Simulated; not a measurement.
# Structures of HgSe: which is lowest?

Plane-wave DFT with scalar-relativistic PAW potentials, cutoff 420 eV, Γ-centred meshes chosen by cell and gap, Gaussian smearing with energies taken to zero width. Every cell was relaxed (cell and atoms) in a run of its own, within the symmetry of its start. Functional: PBEsol.

Relaxed structures (starts from databases or built by putting these elements on another compound's sites):
A. P6_3mc, 4 atoms in the computed cell, a = 4.337 Å, c = 7.089 Å; sites (symmetry × multiplicity) Hg 3m. × 2, Se 3m. × 2; start: built
B. P3_121, 6 atoms in the computed cell, a = 4.258 Å, c = 9.672 Å; sites (symmetry × multiplicity) Hg .2. × 3, Se .2. × 3; start: built
C. F-43m, 2 atoms in the computed cell, a = 6.134 Å; sites (symmetry × multiplicity) Hg -43m × 4, Se -43m × 4; start: database

Rank them by energy. Could pressure change the order?

| structure | group | E − E(lowest) (meV/atom) | V (Å³/atom) | gap on mesh (eV) |
| --- | --- | --- | --- | --- |
| C | F-43m | 0.0 | 28.85 | 0.00 |
| A | P6_3mc | 5.7 | 28.86 | 0.00 |
| B | P3_121 | 18.1 | 25.31 | 0.59 |

C is lowest, 6 meV/atom under A. B is denser by 3.54 Å³/atom, so pressure favours it: ΔE/ΔV, with ΔE in eV and 1 eV/Å³ = 160.2 GPa, gives about 0.8 GPa for equal enthalpy if both cells were rigid, a rough figure since the two compress differently. Other structures may lie lower than all of these, and vibrations aren't counted.

Spin-orbit coupling is left out, which matters for the bands of heavy elements.

Timing: 3 timed runs behind this (PBEsol cell relaxation; inputs of 2 to 6 atoms) took 17 s to 3.8 min of wall time each, on 1 to 2 threads of various Arm Neoverse and Intel Xeon processors. Launch command of the longest: `dft run input.yaml --threads 1 --pin off --max-ram 2560MiB --backend cpu --events-out ev --progress --plain --runs-dir out`. The hosts were shared, so the times are rough. The program was a development build.
